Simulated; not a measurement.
**Spin-resolved density of states of GdB₂ (P6/mmm)**

The source of the geometry is a structure as deposited in COD; atoms and cell stay fixed.

Functional, mesh and filling: PBE, 12×12×9 k mesh, Fermi–Dirac smearing of 0.03 eV. LAPW is all-electron LAPW. Site moments are integrated in spheres about the atoms.

The input and its command:

```yaml
crystal:
  lattice:
    - [3.315, 0.0, 0.0]
    - [-1.6575, 2.8708742135, 0.0]
    - [0.0, 0.0, 3.936]
  atoms:
    - { symbol: Gd, position: [0.0, 0.0, 0.0], spin: 7.0 }
    - { symbol: B, position: [0.3333333333, 0.6666666667, 0.5] }
    - { symbol: B, position: [0.6666666667, 0.3333333333, 0.5] }
magnetization:
  spin_polarized: true
kpoints:
  mp_grid: { grid: [12, 12, 9] }
scf:
  occupations: { method: fermi_dirac, width: 0.03 }
hamiltonian:
  xc: pbe
  pseudopotentials: { kind: all_electron, lapw: { basis_error: 0.001 } }
output:
  forces: true
  stress: true
  eigenvalues: false
  populations: true
  dos: { projected: true, de: 0.1, e_range: [-8, 5] }
```

Command: `dft run input.yaml --threads 2 --pin off --max-ram 6144MiB --backend cpu --events-out ev --progress --plain --runs-dir out`

Density of states, smoothed by a Gaussian of 0.15 eV:

```json
{"E − E_F (eV)": "-7.00", "majority (states/eV/cell)": "0.16", "minority (states/eV/cell)": "0.21"}
{"E − E_F (eV)": "-6.60", "majority (states/eV/cell)": "0.10", "minority (states/eV/cell)": "0.11"}
{"E − E_F (eV)": "-6.20", "majority (states/eV/cell)": "0.29", "minority (states/eV/cell)": "0.17"}
{"E − E_F (eV)": "-5.80", "majority (states/eV/cell)": "0.41", "minority (states/eV/cell)": "0.37"}
{"E − E_F (eV)": "-5.40", "majority (states/eV/cell)": "0.35", "minority (states/eV/cell)": "0.37"}
{"E − E_F (eV)": "-5.00", "majority (states/eV/cell)": "0.29", "minority (states/eV/cell)": "0.29"}
{"E − E_F (eV)": "-4.60", "majority (states/eV/cell)": "0.30", "minority (states/eV/cell)": "0.24"}
{"E − E_F (eV)": "-4.20", "majority (states/eV/cell)": "0.47", "minority (states/eV/cell)": "0.25"}
{"E − E_F (eV)": "-3.80", "majority (states/eV/cell)": "2.40", "minority (states/eV/cell)": "0.31"}
{"E − E_F (eV)": "-3.40", "majority (states/eV/cell)": "14.48", "minority (states/eV/cell)": "0.42"}
{"E − E_F (eV)": "-3.00", "majority (states/eV/cell)": "1.77", "minority (states/eV/cell)": "0.48"}
{"E − E_F (eV)": "-2.60", "majority (states/eV/cell)": "0.85", "minority (states/eV/cell)": "0.74"}
{"E − E_F (eV)": "-2.20", "majority (states/eV/cell)": "0.90", "minority (states/eV/cell)": "0.69"}
{"E − E_F (eV)": "-1.80", "majority (states/eV/cell)": "1.10", "minority (states/eV/cell)": "0.89"}
{"E − E_F (eV)": "-1.40", "majority (states/eV/cell)": "1.06", "minority (states/eV/cell)": "1.14"}
{"E − E_F (eV)": "-1.00", "majority (states/eV/cell)": "0.67", "minority (states/eV/cell)": "0.74"}
{"E − E_F (eV)": "-0.60", "majority (states/eV/cell)": "0.96", "minority (states/eV/cell)": "0.47"}
{"E − E_F (eV)": "-0.20", "majority (states/eV/cell)": "0.70", "minority (states/eV/cell)": "0.93"}
{"E − E_F (eV)": "0.20", "majority (states/eV/cell)": "0.45", "minority (states/eV/cell)": "0.70"}
{"E − E_F (eV)": "0.60", "majority (states/eV/cell)": "0.30", "minority (states/eV/cell)": "0.52"}
{"E − E_F (eV)": "1.00", "majority (states/eV/cell)": "0.14", "minority (states/eV/cell)": "0.63"}
{"E − E_F (eV)": "1.40", "majority (states/eV/cell)": "0.07", "minority (states/eV/cell)": "2.90"}
{"E − E_F (eV)": "1.80", "majority (states/eV/cell)": "0.13", "minority (states/eV/cell)": "10.44"}
{"E − E_F (eV)": "2.20", "majority (states/eV/cell)": "0.31", "minority (states/eV/cell)": "3.33"}
{"E − E_F (eV)": "2.60", "majority (states/eV/cell)": "0.51", "minority (states/eV/cell)": "0.31"}
{"E − E_F (eV)": "3.00", "majority (states/eV/cell)": "0.64", "minority (states/eV/cell)": "0.15"}
{"E − E_F (eV)": "3.40", "majority (states/eV/cell)": "0.55", "minority (states/eV/cell)": "0.45"}
{"E − E_F (eV)": "3.80", "majority (states/eV/cell)": "0.52", "minority (states/eV/cell)": "0.72"}
{"E − E_F (eV)": "4.20", "majority (states/eV/cell)": "0.63", "minority (states/eV/cell)": "0.65"}
```

Problem. What spin moment does the cell carry?

Solution. 7.19 μB. Site moments (μB): Gd1 7.07, B2 -0.01, B3 -0.01.

Löwdin populations of d and f shells (filled inner shells left out):

| shell | up | down |
| --- | --- | --- |
| Gd1 5d | 1.22 | 0.94 |
| Gd1 4f | 6.97 | 0.09 |

Without U a semilocal functional puts the f levels too near the Fermi level, which can change moments and the order of magnetic states; site and cell moments are spin moments. Spin–orbit coupling is left out although heavy atoms are present. With open f shells a run can end in a state that isn't the lowest. These are results for the start and cell typed. The real compound can order otherwise, in a larger cell, or not at all, since semilocal functionals at zero temperature often overstate magnetism.

Run time: the run behind this (3 atoms in its input) took 22 s (wall time) on 2 threads of Intel Xeon Platinum 8488C (Sapphire Rapids), with a peak memory of 0.73 GiB. The host was shared, and the program was a development build.
